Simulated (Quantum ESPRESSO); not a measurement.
# LaAg (Pm-3m) in Quantum ESPRESSO: single point with PBE

Aim: the single point of LaAg with PBE.

Everything below comes from runs of Quantum ESPRESSO 7.5. Logs are shortened: lines on timing, memory, paths and dates and some standing lists are left out, and cuts for length are marked.

### Step 1. Starting point

Symmetry: Pm-3m, No. 221, cubic system. The conventional cell has a = 3.760 Å, b = 3.760 Å, c = 3.760 Å, α = 90.00°, β = 90.00°, γ = 90.00°. La (site symmetry m-3m) has 8 Ag at 3.26 Å as nearest neighbours. Around Ag (site symmetry m-3m) lie 8 La at 3.26 Å.

### Step 2. Single point, PBE

Contents of run.py:

```python
import numpy as np
from ase.calculators.espresso import Espresso, EspressoProfile
from ase.io import read

atoms = read('POSCAR')

input_data = {
    'control': {'calculation': 'scf', 'prefix': 'pwscf', 'outdir': './tmp', 'tprnfor': True, 'tstress': True, 'disk_io': 'nowf'},
    'system': {'ecutwfc': 60.0, 'ecutrho': 440.0, 'nbnd': 22, 'occupations': 'smearing', 'smearing': 'fd', 'degauss': 0.00367493},
    'electrons': {'conv_thr': 4e-10, 'electron_maxstep': 120, 'mixing_beta': 0.5},
}
pseudopotentials = {'Ag': 'Ag_ONCV_PBE-1.0.oncvpsp.upf', 'La': 'La.paw.z_11.atompaw.wentzcovitch.v1.2.upf'}
profile = EspressoProfile(command='pw.x', pseudo_dir='pseudo')
dft = Espresso(profile=profile, input_data=input_data, pseudopotentials=pseudopotentials, kpts=(7, 7, 7), koffset=(0, 0, 0))
atoms.calc = dft

print(f'energy {atoms.get_potential_energy():.8f} eV')
print('forces (eV/A)')
print(np.round(atoms.get_forces(), 6))
print('stress (eV/A^3, Voigt)')
print(np.round(atoms.get_stress(), 8))
print(f'Fermi level {dft.get_fermi_level():.4f} eV')
```

Contents of POSCAR:

```
LaAg
1.0
    3.7600000000      0.0000000000      0.0000000000
    0.0000000000      3.7600000000      0.0000000000
    0.0000000000      0.0000000000      3.7600000000
La Ag
1 1
Direct
    0.5000000000      0.5000000000      0.5000000000
    0.0000000000      0.0000000000      0.0000000000
```

Potentials or basis: SSSP 1.3 efficiency PBE.

On the command line:

```bash
OMP_NUM_THREADS=1 python run.py
```

What it wrote:

```text
energy -10144.32261720 eV
forces (eV/A)
[[0. 0. 0.]
 [0. 0. 0.]]
stress (eV/A^3, Voigt)
[-0.0201554 -0.0201554 -0.0201554 -0.        -0.        -0.       ]
Fermi level 13.8597 eV
```

espresso.pwi:

```text
&CONTROL
   calculation      = 'scf'
   tstress          = .true.
   tprnfor          = .true.
   outdir           = './tmp'
   prefix           = 'pwscf'
   disk_io          = 'nowf'
   pseudo_dir       = 'pseudo'
/
&SYSTEM
   nbnd             = 22
   ecutwfc          = 60.0
   ecutrho          = 440.0
   occupations      = 'smearing'
   degauss          = 0.00367493
   smearing         = 'fd'
   ntyp             = 2
   nat              = 2
   ibrav            = 0
/
&ELECTRONS
   electron_maxstep = 120
   conv_thr         = 4e-10
   mixing_beta      = 0.5
/
&IONS
/
&CELL
/
&FCP
/
&RISM
/
ATOMIC_SPECIES
La 138.90547 La.paw.z_11.atompaw.wentzcovitch.v1.2.upf
Ag 107.8682 Ag_ONCV_PBE-1.0.oncvpsp.upf

K_POINTS automatic
7 7 7  0 0 0

CELL_PARAMETERS angstrom
3.76000000000000 0.00000000000000 0.00000000000000
0.00000000000000 3.76000000000000 0.00000000000000
0.00000000000000 0.00000000000000 3.76000000000000

ATOMIC_POSITIONS angstrom
La 1.8800000000 1.8800000000 1.8800000000  
Ag 0.0000000000 0.0000000000 0.0000000000
```

espresso.pwo:

```text
This program is part of the open-source Quantum ESPRESSO suite
     for quantum simulation of materials; please cite
         "P. Giannozzi et al., J. Phys.:Condens. Matter 21 395502 (2009);
         "P. Giannozzi et al., J. Phys.:Condens. Matter 29 465901 (2017);
         "P. Giannozzi et al., J. Chem. Phys. 152 154105 (2020);
     in publications or presentations arising from this work. More details at

Warning: card &CELL ignored
Warning: card &FCP ignored
Warning: card &RISM ignored

     file La.paw.z_11.atompaw.wentzcovitch.v1.2.upf: wavefunction(s)  6S 0P 5D 0D 4F 0F renormalized
     Message from routine setup:
     using ibrav=0 with symmetry is DISCOURAGED, use correct ibrav instead

     G-vector sticks info
     --------------------
     sticks:   dense  smooth     PW     G-vecs:    dense   smooth      PW
     Sum        1765     973    293                55803    22575    3695

     Using Slab Decomposition

     bravais-lattice index     =            0
     lattice parameter (alat)  =       7.1054  a.u.
     unit-cell volume          =     358.7238 (a.u.)^3
     number of atoms/cell      =            2
     number of atomic types    =            2
     number of electrons       =        30.00
     number of Kohn-Sham states=           22
     kinetic-energy cutoff     =      60.0000  Ry
     charge density cutoff     =     440.0000  Ry
     scf convergence threshold =      4.0E-10
     mixing beta               =       0.5000
     number of iterations used =            8  plain     mixing
     Exchange-correlation= PBE
                           (   1   4   3   4   0   0   0)

     celldm(1)=   7.105370  celldm(2)=   0.000000  celldm(3)=   0.000000
     celldm(4)=   0.000000  celldm(5)=   0.000000  celldm(6)=   0.000000

     crystal axes: (cart. coord. in units of alat)
               a(1) = (   1.000000   0.000000   0.000000 )
               a(2) = (   0.000000   1.000000   0.000000 )
               a(3) = (   0.000000   0.000000   1.000000 )

     reciprocal axes: (cart. coord. in units 2 pi/alat)
               b(1) = (  1.000000  0.000000  0.000000 )
               b(2) = (  0.000000  1.000000  0.000000 )
               b(3) = (  0.000000  0.000000  1.000000 )

     PseudoPot. # 1 for La read from file:
     La.paw.z_11.atompaw.wentzcovitch.v1.2.upf
     Pseudo is Projector augmented-wave + core cor, Zval = 11.0
     Generated using ATOMPAW code
     Shape of augmentation charge: BESSEL
     Using radial grid of 1101 points,  8 beta functions with:
                l(1) =   0
                l(2) =   0
                l(3) =   1
                l(4) =   1
                l(5) =   2
                l(6) =   2
                l(7) =   3
                l(8) =   3
     Q(r) pseudized with 0 coefficients

     PseudoPot. # 2 for Ag read from file:
     Ag_ONCV_PBE-1.0.oncvpsp.upf
     Pseudo is Norm-conserving, Zval = 19.0
     Generated using ONCVPSP code by D. R. Hamann
     Using radial grid of 1398 points,  6 beta functions with:
                l(1) =   0
                l(2) =   0
                l(3) =   1
                l(4) =   1
                l(5) =   2
                l(6) =   2

     atomic species   valence    mass     pseudopotential
     La               11.00   138.90547     La( 1.00)
     Ag               19.00   107.86820     Ag( 1.00)

     48 Sym. Ops., with inversion, found

   Cartesian axes

     site n.     atom                  positions (alat units)
         1        La     tau(   1) = (   0.5000000   0.5000000   0.5000000  )
         2        Ag     tau(   2) = (   0.0000000   0.0000000   0.0000000  )

     number of k points=    20  Fermi-Dirac smearing, width (Ry)=  0.0037
                       cart. coord. in units 2pi/alat
        k(    1) = (   0.0000000   0.0000000   0.0000000), wk =   0.0058309
        k(    2) = (   0.0000000   0.0000000   0.1428571), wk =   0.0349854
        k(    3) = (   0.0000000   0.0000000   0.2857143), wk =   0.0349854
        k(    4) = (   0.0000000   0.0000000   0.4285714), wk =   0.0349854
        k(    5) = (   0.0000000   0.1428571   0.1428571), wk =   0.0699708
        k(    6) = (   0.0000000   0.1428571   0.2857143), wk =   0.1399417
[... 12 lines left out ...]
        k(   19) = (   0.2857143   0.4285714   0.4285714), wk =   0.1399417
        k(   20) = (   0.4285714   0.4285714   0.4285714), wk =   0.0466472

     Dense  grid:    55803 G-vectors     FFT dimensions: (  48,  48,  48)

     Smooth grid:    22575 G-vectors     FFT dimensions: (  36,  36,  36)

     Initial potential from superposition of free atoms

     starting charge      29.9912, renormalised to      30.0000

     negative rho (up, down):  3.527E-05 0.000E+00
     Starting wfcs are   42 randomized atomic wfcs

     Self-consistent Calculation

     iteration #  1     ecut=    60.00 Ry     beta= 0.50
     Davidson diagonalization with overlap
     ethr =  1.00E-02,  avg # of iterations =  2.0

     Threshold (ethr) on eigenvalues was too large:
     Diagonalizing with lowered threshold

     Davidson diagonalization with overlap
     ethr =  1.69E-04,  avg # of iterations =  6.5

     negative rho (up, down):  8.820E-05 0.000E+00

     total energy              =    -745.57202949 Ry
     estimated scf accuracy    <       0.05447699 Ry

     iteration #  2     ecut=    60.00 Ry     beta= 0.50
     Davidson diagonalization with overlap
     ethr =  1.82E-04,  avg # of iterations =  3.5

     negative rho (up, down):  5.952E-05 0.000E+00

     total energy              =    -745.58911474 Ry
     estimated scf accuracy    <       0.02359296 Ry

     iteration #  3     ecut=    60.00 Ry     beta= 0.50
     Davidson diagonalization with overlap
     ethr =  7.86E-05,  avg # of iterations =  2.0

     negative rho (up, down):  6.453E-05 0.000E+00

     total energy              =    -745.59350675 Ry
     estimated scf accuracy    <       0.00054493 Ry

     iteration #  4     ecut=    60.00 Ry     beta= 0.50
     Davidson diagonalization with overlap
     ethr =  1.82E-06,  avg # of iterations =  8.2
[... 64 lines left out ...]
     negative rho (up, down):  8.125E-05 0.000E+00

     total energy              =    -745.59402545 Ry
     estimated scf accuracy    <          5.6E-09 Ry

     iteration # 12     ecut=    60.00 Ry     beta= 0.50
     Davidson diagonalization with overlap
     ethr =  1.86E-11,  avg # of iterations =  1.9

     negative rho (up, down):  8.124E-05 0.000E+00

     total energy              =    -745.59402545 Ry
     estimated scf accuracy    <          1.6E-09 Ry

     iteration # 13     ecut=    60.00 Ry     beta= 0.50
     Davidson diagonalization with overlap
     ethr =  5.31E-12,  avg # of iterations =  3.6

     negative rho (up, down):  8.125E-05 0.000E+00

     End of self-consistent calculation

          k = 0.0000 0.0000 0.0000 (  2801 PWs)   bands (ev):

   -78.7286 -42.1645 -42.1645 -42.1645 -19.2597  -2.6225  -2.6225  -2.6225
     8.4287   8.4287   8.5389   9.0835   9.0835   9.0835  13.9798  13.9798
    15.4659  15.4659  15.4659  15.4866  15.4866  15.4866

          k = 0.0000 0.0000 0.1429 (  2849 PWs)   bands (ev):

   -78.7286 -42.1650 -42.1645 -42.1645 -19.2473  -2.7863  -2.6116  -2.6116
     8.4730   8.5601   8.8850   9.0792   9.0792   9.0938  13.9270  14.1280
    15.3447  15.4546  15.4546  15.4764  15.5146  15.5146

          k = 0.0000 0.0000 0.2857 (  2818 PWs)   bands (ev):

   -78.7286 -42.1661 -42.1644 -42.1644 -19.2191  -3.1310  -2.5869  -2.5869
     8.5767   8.8514   9.0736   9.0736   9.1171   9.7872  13.8007  13.9034
    15.2400  15.3900  15.3900  15.4542  15.5784  15.5784

          k = 0.0000 0.0000 0.4286 (  2810 PWs)   bands (ev):

   -78.7285 -42.1670 -42.1643 -42.1643 -19.1962  -3.3877  -2.5670  -2.5670
     8.6647   9.0732   9.0732   9.0759   9.1359  11.0364  12.6168  13.6912
    15.2262  15.2262  15.4369  15.4381  15.6266  15.6266

          k = 0.0000 0.1429 0.1429 (  2813 PWs)   bands (ev):

   -78.7286 -42.1650 -42.1650 -42.1644 -19.2350  -2.7881  -2.7546  -2.5996
     8.5470   8.6427   8.9349   9.0277   9.1292   9.3439  14.0029  14.2281
    15.1010  15.4103  15.4522  15.5130  15.5383  15.5548
[... 69 lines left out ...]
   -78.7285 -42.1659 -42.1659 -42.1659 -19.1429  -3.0171  -2.9893  -2.9893
     8.7942   8.9321   8.9321   9.1014   9.1014  10.9962  13.8006  13.8006
    15.1543  15.2497  15.2497  15.5854  15.6695  15.8347

          k = 0.2857 0.2857 0.4286 (  2824 PWs)   bands (ev):

   -78.7285 -42.1668 -42.1658 -42.1658 -19.1217  -3.2333  -2.9662  -2.9646
     8.7422   8.8700   8.9944   9.0701   9.2912  11.3810  13.2569  13.2775
    15.2728  15.2956  15.4564  15.4937  15.7196  15.7797

          k = 0.2857 0.4286 0.4286 (  2829 PWs)   bands (ev):

   -78.7284 -42.1667 -42.1667 -42.1657 -19.1007  -3.1986  -3.1952  -2.9372
     8.7970   8.9110   8.9521   9.1069   9.4251  11.4708  12.8948  13.0192
    15.0564  15.4087  15.4784  15.4976  15.7530  15.7865

          k = 0.4286 0.4286 0.4286 (  2836 PWs)   bands (ev):

   -78.7284 -42.1666 -42.1666 -42.1666 -19.0796  -3.1696  -3.1691  -3.1691
     8.9224   9.0077   9.0077   9.4162   9.4162  11.8060  12.3173  12.3173
    14.4447  15.5011  15.5011  15.5177  15.7648  15.7863

     the Fermi energy is    13.8597 ev

!    total energy              =    -745.59402545 Ry
     estimated scf accuracy    <          9.1E-11 Ry
     smearing contrib. (-TS)   =      -0.00152553 Ry
     internal energy E=F+TS    =    -745.59249993 Ry

     The total energy is F=E-TS. E is the sum of the following terms:
     one-electron contribution =    -170.06946332 Ry
     hartree contribution      =      97.95527510 Ry
     xc contribution           =     -40.22490000 Ry
     ewald contribution        =    -239.64783900 Ry
     one-center paw contrib.   =    -393.60557271 Ry

     convergence has been achieved in  13 iterations

     negative rho (up, down):  8.125E-05 0.000E+00

     Forces acting on atoms (cartesian axes, Ry/au):

     atom    1 type  1   force =     0.00000000    0.00000000    0.00000000
     atom    2 type  2   force =     0.00000000    0.00000000    0.00000000

     Total force =     0.000000     Total SCF correction =     0.000000

     Computing stress (Cartesian axis) and pressure

     negative rho (up, down):  8.125E-05 0.000E+00
          total   stress  (Ry/bohr**3)                   (kbar)     P=       32.29
   0.00021952   0.00000000   0.00000000           32.29        0.00        0.00
   0.00000000   0.00021952   0.00000000            0.00       32.29        0.00
   0.00000000   0.00000000   0.00021952            0.00        0.00       32.29

=------------------------------------------------------------------------------=
   JOB DONE.
=------------------------------------------------------------------------------=
```

Wall time 51 s (1 thread of Arm Neoverse V2, shared host); peak memory 0.58 GiB.

Results:

```
Free energy            : -10144.3235 eV
Pressure               : 3.2 GPa
Band gap on the k mesh : none (metal or under the smearing width)
```

Levels at points of the mesh, in eV from the Fermi level:
```tsv
k point	band 11	band 12	band 13	band 14	band 15	band 16	band 17	band 18	band 19	band 20
(0.00, 0.00, 0.00)	-5.32	-4.78	-4.78	-4.78	0.12	0.12	1.61	1.61	1.61	1.63
```

The run has no spin-orbit coupling, so splittings on La are missing.
